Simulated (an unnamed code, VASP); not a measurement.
NiO2: VASP beside the unnamed code

The input INCAR:

```
PREC = Accurate
ENCUT = 600
EDIFF = 1E-6
ISMEAR = 0
SIGMA = 0.02
LREAL = False
LASPH = True
NELM = 100
ALGO = Fast
ISIF = 3
LWAVE = False
LCHARG = False
GGA = PE
IVDW = 12
IBRION = 2
NSW = 100
EDIFFG = -0.005
```

Contents of KPOINTS:

```
regular mesh
0
Gamma
  12 12 6
```

File POSCAR:

```
NiO2
1.0
    2.4368597327     -1.4064409964      0.0011108095
    2.4368597327      1.4064409964      0.0011108095
   -1.6047038718      0.0000000000      4.4939113166
Ni O
1 2
Direct
    0.0000000000      0.0000000000      0.0000000000
    0.7355924680      0.7355924680      0.2098188881
    0.2644075320      0.2644075320      0.7901811119
```

Input for the unnamed code:

```yaml
crystal:
  lattice:
    - [2.4368597308, -1.4064409972, 0.0011108127]
    - [2.4368597308, 1.4064409972, 0.0011108127]
    - [-1.6047038646, 0.0, 4.4939112994]
  atoms:
    - { symbol: Ni, position: [0.0, 0.0, 0.0] }
    - { symbol: O, position: [0.7355924673, 0.7355924673, 0.2098188883] }
    - { symbol: O, position: [0.2644075327, 0.2644075327, 0.7901811117] }
basis:
  ecutwfc: 420
kpoints:
  mp_grid: { grid: [12, 12, 6] }
hamiltonian:
  xc: pbe
  dispersion: d3bj
scf:
  occupations: { method: gaussian, width: 0.02 }
output:
  forces: true
  stress: true
  eigenvalues: true
relax:
  adjacent_minimum: "off"
  f_tol: 0.005
  max_steps: 80
  cell: { stress_tol: 0.05 }
```

Alike in both runs: task relaxation of cell and atoms; functional PBE; dispersion D3(BJ); k mesh 12 × 12 × 6; occupations gaussian, width 0.02 eV; no spin polarisation.

```csv
,VASP,unnamed code
version,VASP 6.6.1,unnamed code
potentials or method,"VASP PAW PBE potentials, release 64 (Ni, O)","scalar-relativistic, plane waves, PAW"
plane-wave cutoff (eV),600,420
valence electrons in the cell,22,30
```

The unnamed code gave:

* gap on the k mesh at the Fermi level, each at its own relaxed structure (eV): 0.94
* relaxed volume (Å³/atom): 10.24
* relaxed cell length with the largest relative difference (Å): 4.761

Problem. Estimate VASP's values.

Solution. gap on the k mesh at the Fermi level, each at its own relaxed structure (eV): 0.89; relaxed volume (Å³/atom): 10.11; relaxed cell length with the largest relative difference (Å): 4.700.

The two sets of potentials don't hold the same shells in valence.

A k mesh can miss the band edges. Spin polarisation is off, so any magnetic state and its effect on volume and gap are missing.
